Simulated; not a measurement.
**InTe: band structure with LDA**

The system is InTe.

```xyz
2
Lattice="3.8824 0.0000 0.0000 0.0000 3.8824 0.0000 0.0000 0.0000 3.8824" Properties=species:S:1:pos:R:3 pbc="T T T"
Te    1.9412    1.9412    1.9412
In    0.0000    0.0000    0.0000
```

The cell comes from a database or a generator and needn't be the stable form of this composition.

| Item | Value |
| --- | --- |
| Program | unnamed code |
| Task | band structure |
| Functional | LDA |
| Potentials or basis | all-electron LAPW, scalar-relativistic |
| Cutoff | 157 eV (chosen from the basis error) |
| Basis error allowed | 0.001 eV/atom |
| k mesh | 7 × 7 × 7 |
| Occupations | fermi-dirac, width 0.05 eV |
| Spin | no spin polarisation |

```json
{"Pressure": "-3.7 GPa", "Band gap along the path": "none (metal or under the smearing width)"}
```

Levels at the corners of the path, in eV from the Fermi level:
| point | band 18 | band 19 | band 20 | band 21 | band 22 | band 23 | band 24 | band 25 | band 26 | band 27 |
| --- | --- | --- | --- | --- | --- | --- | --- | --- | --- | --- |
| Γ | -14.25 | -12.11 | -3.44 | -1.30 | -1.30 | -1.30 | 4.24 | 4.24 | 7.00 | 7.00 |
| X | -14.25 | -11.15 | -6.78 | -0.05 | -0.05 | 1.33 | 1.36 | 3.75 | 3.75 | 5.67 |
| M | -14.21 | -10.30 | -4.33 | -4.33 | -4.16 | 0.38 | 4.93 | 4.93 | 5.39 | 6.49 |
| Γ | -14.25 | -12.11 | -3.44 | -1.30 | -1.30 | -1.30 | 4.24 | 4.24 | 7.00 | 7.00 |
| R | -14.21 | -9.90 | -2.60 | -2.60 | -2.60 | -2.59 | -0.12 | -0.12 | -0.12 | 14.62 |
| X | -14.25 | -11.15 | -6.78 | -0.05 | -0.05 | 1.33 | 1.36 | 3.75 | 3.75 | 5.67 |

It took 29 s on 1 thread of Intel(R) Xeon(R) Processor @ 2.50GHz (Skylake/Cascade Lake) (shared host), peak memory 0.28 GiB.

Caveat: spin-orbit coupling is left out, which moves the levels of the heavy elements.
